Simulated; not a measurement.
LaSi2Ir2:

```
CELL_PARAMETERS angstrom
-2.04700 2.04700 5.12400
2.04700 -2.04700 5.12400
2.04700 2.04700 -5.12400
ATOMIC_POSITIONS crystal
Ir 0.25000 0.75000 0.50000
Ir 0.75000 0.25000 0.50000
La 0.00000 0.00000 0.00000
Si 0.62700 0.62700 0.00000
Si 0.37300 0.37300 0.00000
```

Base run:

| Quantity | Value |
| --- | --- |
| Program | unnamed code |
| Functional | PBEsol |
| Potentials or basis | built-in PAW |
| Cutoff | 420 eV |
| Density cutoff | 1680 eV |
| k mesh | 9 × 9 × 9 |
| Occupations | fermi-dirac, width 0.05 eV |
| Spin | no spin polarisation |

Its results: band gap on the k mesh none (metal or under the smearing width); pressure 0.7 GPa; largest force 0.055 eV/Å.

The run is repeated on the same cell with these changes: functional from PBEsol to r2SCAN; cutoff from 420 eV to 500 eV; density cutoff from 1680 eV to 2000 eV. What comes out?

Band gap on the k mesh none (metal or under the smearing width); pressure 4.3 GPa; largest force 0.143 eV/Å.

Caveats: the PAW data sets come from PBE, with cores solved anew for the run's functional, which leaves a small shift of forces and pressure; the magnetic or orbital state may not be the lowest (some runs).

Not every run made on this cell is shown here.

Wall time of the runs with 5 atoms in the input: PBEsol single point, 7.1 s on one thread of Intel Xeon at 2.3 GHz; r2SCAN band structure, 20 s on 2 threads of Intel Xeon Platinum 8488C (Sapphire Rapids). The times give a sense of scale, and aren't a controlled comparison. The hosts were shared with other jobs. The program was a development build.
